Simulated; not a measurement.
# TaS2 (R3m): settings compared

Aim: see how the results for TaS2 move with the level of theory and the settings. Levels: PBE0, PBEsol0. Tasks: single point.

Program: an electronic-structure code. These are calculated values, not measurements. Logs are shortened: lines on timing, memory, paths and dates and some standing lists are left out, and cuts for length are marked.

## Step 1: The structure

The structure is trigonal, space group R3m (No. 160). Conventional cell: a = 3.338 Å, b = 3.338 Å, c = 18.985 Å, α = 90.00°, β = 90.00°, γ = 120.00°. Ta (site symmetry 3m) is surrounded by 6 S at 2.47 Å. S (site symmetry 3m) has 3 Ta at 2.47 Å as nearest neighbours. S (site symmetry 3m) is surrounded by 3 Ta at 2.47 Å.

Measurements of this composition are mostly on another form, of space group No. 194.

## Step 2: Single point, PBE0

The input, input:

```
crystal:
  lattice:
    - [1.6688130158, 0.9634896439, 6.328413583]
    - [-1.6688130158, 0.9634896439, 6.328413583]
    - [0.0, -1.9269792878, 6.328413583]
  atoms:
    - { symbol: Ta, position: [0.16674899, 0.16674899, 0.16674899] }
    - { symbol: S, position: [0.41844593, 0.41844593, 0.41844593] }
    - { symbol: S, position: [0.58180508, 0.58180508, 0.58180508] }
hamiltonian:
  xc: pbe0
  pseudopotentials: { kind: paw }
kpoints:
  mp_grid: { grid: [5, 5, 5] }
scf:
  occupations: { method: fermi_dirac, width: 0.05 }
output:
  forces: true
  stress: true
  eigenvalues: true
```

Potentials or basis: built-in PAW.

Standard output:

```text
Warning: output.stress: scf.convergence.dr2_threshold = 1e-7 eV (the SCF's general default) is looser than the 3e-10 eV advised for a printed stress (1e-10 eV for each atom of the cell: 3). What an SCF threshold leaves in a stress goes as its square root, and in the free energy as the threshold itself, and one threshold admits the most on a small cell: of the crystals measured, under no hybrid functional and no lock of the moments, on runs that ended without the residual-converged pass, on stresses that held no estimate of that error, the worst erred by over 100 MPa in a component at 1e-7 eV an atom and by under 5 at 1e-10. Set scf.convergence.dr2_threshold to 3e-10 eV or tighter. The threshold is an SCF's pass mark: one that does not reach it within its budget of iterations ends unconverged, or closes short of it on a stop that the run arms, and scf.convergence.dr2_threshold's page says what that costs each kind of run
Warning: output.stress: scf.exx.energy_threshold = 1e-6 eV is looser than the 3e-8 eV advised for a stress under a hybrid functional (1e-8 eV for each atom of the cell: 3). Every SCF of the exchange loop can meet its threshold on dr2 while the loop round them stops early: no threshold on dr2 bounds what that leaves in the stress. Set scf.exx.energy_threshold to 3e-8 eV or tighter. The threshold is the loop's pass mark: a loop that does not reach it within its budget of cycles ends unconverged, and scf.exx.energy_threshold's page has the law
basis.fft_grid_basis auto: the FFT boxes are laid along the combinations [[1, 0, -1], [0, 1, -1], [0, 0, 1]] of the cell's own vectors, 3.338, 3.338 and 6.615 Å long. The dense box has 24×24×45 points. Along the cell's own vectors, as sized, it would have 45×45×45, 3.52 times as many. Of the 6 symmetry operations that the crystal satisfies within crystal.symmetry.tolerance (time reversal apart; of a slab, those that keep its plane) the dense box along the cell's own vectors carries 6, and the one as laid loses 4 of those. basis.fft_grid_basis: typed keeps the cell's own vectors: state it where this run's energies or levels are differenced outside the engine with another run's, or held beside a run that keeps those vectors.
GPUs: using 1 of 1 available (devices: 1).
Engine: dft, x86_64-unknown-linux-gnu
Pseudopotentials: kind: paw
Pseudopotential: Ta, paw, valence charge 13, recommended cutoff 420 eV (normal), Ta.paw
Pseudopotential: S, paw, valence charge 6, recommended cutoff 420 eV (normal), S.paw
Functional definition: PBE0
  parameter a = 0.25
  parameter kappa = 0.804
  parameter beta = 0.06672455060314922
  exchange = (1 - a)*pbe_x(kappa = kappa, mu = beta*pi^2/3) + a*exact_x
  correlation = pbe_c(beta = beta)
device memory: the entry about to start is reckoned to put 0.6 GiB on a device that reports 65.2 GiB free (of which the cap on the GPU budget leaves the run 18.0 GiB)
GPU FFT provider: cuFFT
GPU libraries: cuBLAS 13.8.2, cuFFT 12.4.0, cuSOLVER 12.3.4
Crystal: 3 atoms, lattice volume = 61.052 Å³
Basis set: ecut = 420 eV, 1215 PW (Γ), FFT grids on a1−a3, a2−a3, a3, exchange–correlation on 48×48×90 points (8 copies of the dense FFT grid, shifted against one another)
Bands: 17, of which v1, the nominal top of the filled ones, is band 13 counted from 1 (12 counted from 0)
Symmetry: 6 space group operations
Space group: R3m (ITA 160), of the structure as read, at distance tolerance 3.9e-5 Å
k-points: 19 of 125 (time reversal used)
Non-local potential: Ta, projectors of the file, l = 0: 3, l = 1: 2, l = 2: 2, l = 3: 1
Non-local potential: S, projectors of the file, l = 0: 2, l = 1: 2, l = 2: 2
PAW form: soft (Blöchl's): semilocal exchange-correlation on the pseudo side does not see the compensation charge
PAW frozen core: Ta, regenerated for the run's functional, and the local potential with it (the file was generated under x = pbe(κ = 0.804, μ = 0.2195149727645171), c = pbe(β = 0.06672455060314922))
PAW frozen core: S, regenerated for the run's functional, and the local potential with it (the file was generated under x = pbe(κ = 0.804, μ = 0.2195149727645171), c = pbe(β = 0.06672455060314922))
PAW one-centre angular grid: Ta, 590 points (default); XC on 64 Gauss nodes
PAW one-centre angular grid: S, 110 points (default); XC on 64 Gauss nodes
[... 54 lines left out ...]
SCF iter   6: F=—  HF=-11739.244728 eV  |F-HF|=—  |Δ(HF+E_count)|=   2.13e-9  Δρ=7.00e-7  dr2=6.43e-10  ethr=2.73e-11  ⟨swp⟩=2.9  Hψ=591  notcnv=0
SCF iter   7: F=-11739.244728 eV  HF=-11739.244728 eV  |F-HF|=5.09e-11  |Δ(HF+E_count)|=  1.76e-10  Δρ=2.08e-7  dr2=6.19e-11  ethr=2.51e-12  ⟨swp⟩=3.1  Hψ=712  notcnv=0
SCF 3 converged in 7 iterations: F = -11739.244728 eV  dr2 = 6.19e-11
  Residual-converged pass: ⟨swp⟩=3.1  Hψ=755  notcnv=0  max |occ|·‖R‖ = 2.7e-7 eV (tolerance 2.7e-7 eV)  dr2=6.21e-11  dr2_onsite=8.38e-13  max |Δocc| = 1.6e-15
hybrid outer 2: dexx = +5.371e-7 eV, tail = 6.96e-9 eV, Δε = 1.47e-3 eV (about 3.26e-5 eV left of the loop's levels), ΔF = 1.67e-3 eV/Å (tail 3.92e-4)
hybrid SCF converged: 2 outer / 13 inner (+10 warm-up), last move |dexx| = 5.37e-7 eV, tail = 6.96e-9 eV
Stability not checked: this state was not tested for a lower state beside it, because the functional holds exact exchange (a hybrid, or Hartree-Fock), whose exchange loop this test does not read (fock_operator; see scf.lower_state_search)
Free energy (F): -11739.244728 eV
Frozen-core exchange: fock
Harris-Foulkes:  -11739.244728 eV  (|F-HF|=5.09e-11)
Internal energy: -11739.238658 eV  (E = F + TS)
E sigma→0 (E₀):  -11739.241693 eV
Entropy (-TS):   -0.006070 eV (-2.023 meV/atom)
Fermi energy:    9.149448 eV
--- Per-component energies (eV) ---
  E_band       = -260.650026
  E_kinetic    = 577.133117
  E_local      = -1575.580512  (includes V_loc(G=0)·N_el)
  E_nonlocal   = 72.739843
  E_hartree    = 607.925891
  E_xc         = -318.114237
  E_vxc        = -293.034165  (∫ρ·V_xc dr)
  E_exx        = -68.757600  (= α·E_x^exact, valence–valence)
  E_paw        = -9621.786165  (= ΣΔE_a)
  E_vpaw       = -120.244912  (= ΣTr[D̂ρ^β])
  E_aug_tail   = 0.000160  (compensation charges beyond the density's cutoff)
  E_ewald      = -1409.256625
  E_core_change = -3.542529  (= ΣΔE_core)
  E_smearing   = -0.006070  (= −TS)
  E_closure    = 0.000000  (closes the sum)
  Σ components = -11739.244728   (vs F -11739.244728, Δ=0.00e0)
--- Forces (eV/Å), atoms counted from 1 ---
  atom   1  Ta     0.00000000     0.00000000    -0.00587185
  atom   2  S     -0.00000000     0.00000000     0.24189771
  atom   3  S      0.00000000     0.00000000    -0.23606657
  max |Σ_I F_I| component: 4.07e-5 eV/Å
--- Stress (GPa, compression-positive) ---
       -1.711476       0.000000       0.000000
        0.000000      -1.711476      -0.000000
        0.000000      -0.000000      -0.983246
  P = ⅓ Tr σ = -1.4687 GPa (-14.687 kbar)
--- Band table (eV; the first three rows and the last of 19) ---
  k-point 0: bands = ["-63.5582", "-28.6950", "-28.5252", "-28.5252", "-7.6896", "-5.6948", "1.3174", "5.2534", "5.2534", "6.5129", "6.5129", "7.4294", "10.1707", "12.7954", "12.7954", "13.1135", "13.1135"]
  k-point 1: bands = ["-63.5523", "-28.6727", "-28.6543", "-28.5558", "-7.1053", "-5.5685", "2.0134", "3.8338", "5.0633", "5.7074", "5.7522", "7.2478", "9.4895", "12.4241", "12.8522", "13.2282", "13.8278"]
  k-point 2: bands = ["-63.5428", "-28.8578", "-28.6358", "-28.6020", "-5.9783", "-5.3307", "1.7828", "3.2606", "3.6104", "4.7936", "6.5064", "6.5802", "7.9380", "13.1613", "13.3239", "14.1965", "14.8062"]
  k-point 18: bands = ["-63.5523", "-28.6727", "-28.6544", "-28.5558", "-6.9533", "-5.8167", "2.8594", "3.8106", "4.5042", "5.6973", "5.7699", "6.4132", "9.5731", "12.7348", "12.9181", "13.3080", "13.9392"]
```

It took 53 s on 1 × NVIDIA H100 80GB HBM3 with 2 threads of AMD EPYC 7R13 (Zen 3), shared host; peak memory 2.5 GiB.

Results:

| Property | Result |
| --- | --- |
| Free energy | -11739.2447 eV |
| Pressure | -1.5 GPa |
| Largest force | 0.242 eV/Å |
| Band gap on the k mesh | none (metal or under the smearing width) |

Forces on the atoms (eV/Å):
```
Ta   0.000  0.000 -0.006
S    0.000  0.000  0.242
S    0.000  0.000 -0.236
```

Levels at points of the mesh, in eV from the Fermi level:
```
           k point  band 9  band 10  band 11  band 12  band 13  band 14  band 15  band 16
(0.00, 0.00, 0.00)   -3.90    -2.64    -2.64    -1.72     1.02     3.65     3.65     3.96
```

Caveat: the k mesh is coarse (spacing up to 0.44 Å⁻¹), so the values aren't converged, least of all with exact exchange; the PAW data sets come from PBE, with cores solved anew for the run's functional, which leaves a small shift of forces and pressure; the thresholds are loose for stress. The run has no spin-orbit coupling, so splittings on Ta are missing.

## Step 3: Single point, PBEsol0

Changes to input since step 2:

```diff
@@ -10,3 +10,3 @@
 hamiltonian:
-  xc: pbe0
+  xc: { exchange: pbesol, correlation: pbesol, exx: { coeff: 0.25 } }
   pseudopotentials: { kind: paw }
```

Potentials or basis: built-in PAW.

Wall time 50 s (1 × NVIDIA H100 80GB HBM3 with 2 threads of AMD EPYC 7R13 (Zen 3), shared host); peak memory 2.5 GiB.

The run converged. Its results:

| Item | Value |
| --- | --- |
| Free energy | -11624.2079 eV |
| Pressure | -4.3 GPa |
| Largest force | 0.432 eV/Å |
| Band gap on the k mesh | none (metal or under the smearing width) |

Forces in eV/Å, atoms in the order of the input:
```
Ta   0.000  0.000 -0.007
S    0.000  0.000  0.432
S    0.000  0.000 -0.425
```

Stress tensor (GPa, compression positive):
```
-4.65  0.00  0.00
 0.00 -4.65  0.00
 0.00  0.00 -3.68
```

Levels at points of the mesh, in eV from the Fermi level:
```csv
k point,band 8,band 9,band 10,band 11,band 12,band 13,band 14,band 15,band 16,band 17
"(0.00, 0.00, 0.00)",-3.87,-3.87,-2.60,-2.60,-1.67,0.99,3.65,3.65,3.98,3.98
```

Caveat: the k mesh is coarse (spacing up to 0.44 Å⁻¹), so the values aren't converged, least of all with exact exchange; the PAW data sets come from PBE, with cores solved anew for the run's functional, which leaves a small shift of forces and pressure; the thresholds are loose for stress. Spin-orbit coupling is left out, which matters for the levels of Ta.
